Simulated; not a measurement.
**Defects on B sites of BP**

Host: BP (zinc blende type, F-43m), a cell from the COD. Each run holds one defect in a supercell and relaxes the ions at the host's lattice; DFT with the program (plane waves and PAW, scalar-relativistic, PBE). Charged cells have a uniform background.

Question: How do the neighbours respond to each defect?

Answer: 

| defect | cell charge | atoms in the cell | neighbours in the host (Å) | after relaxing (Å) | change (%) | gap on the mesh (eV) | absolute moment (μB) |
| --- | --- | --- | --- | --- | --- | --- | --- |
| Be for B | -1 | 54 | 4 P at 1.97 | 2.02 | +2.9 | 1.1 | run without spin |
| Ni for B | -1 | 54 | 4 P at 1.97 | 2.08 | +6.1 | none | 0.3 |
| Ge for B | 0 | 54 | 4 P at 1.97 | 2.20 | +12.1 | none | 0.0 |
| Y for B | 0 | 54 | 4 P at 1.97 | 2.46 | +24.9 | 0.8 | run without spin |
| Bi for B | 0 | 54 | 4 P at 1.97 | 2.44 | +24.0 | 0.2 | run without spin |

The neighbours move outwards in every case. The widest shell is that of Y for B (+24.9 %), the tightest that of Be for B (-1) (+2.9 %). Over the substituted atoms the rank correlation of the mean distance with the covalent radius of the new atom is 0.90; the charge of the cells differs too.

The perfect cells hold 54 atoms, so the defects feel their images. No gap above 0.1 eV remains in the cells of Ni for B (-1) and Ge for B, so the state there may be spread over the cell or only partly filled; the count of electrons, a small gap of the host in PBE or the small cell can cause that. The open d or f shell of Ni is treated in PBE without a Hubbard term. The calculated pressure of the neutral cells reaches 8 GPa. The atoms started on their sites, so minima off the site may be missed. Runs in which the defect rebuilt its surroundings (a neighbour moved by more than 0.75 Å, or the shell split) are left out, so the table shows the tamer cases.

Timing: 5 timed runs behind this (inputs of 54 atoms) took 3 to 14 min of wall time each (median 5.8 min), on one thread of various Arm Neoverse and Intel Xeon processors. Launch command: `dft run input.yaml --threads 1 --pin off --max-ram 3072MiB --backend cpu --events-out ev --progress --plain --runs-dir out`. The machines were shared, so the times are rough. The program was a development build.
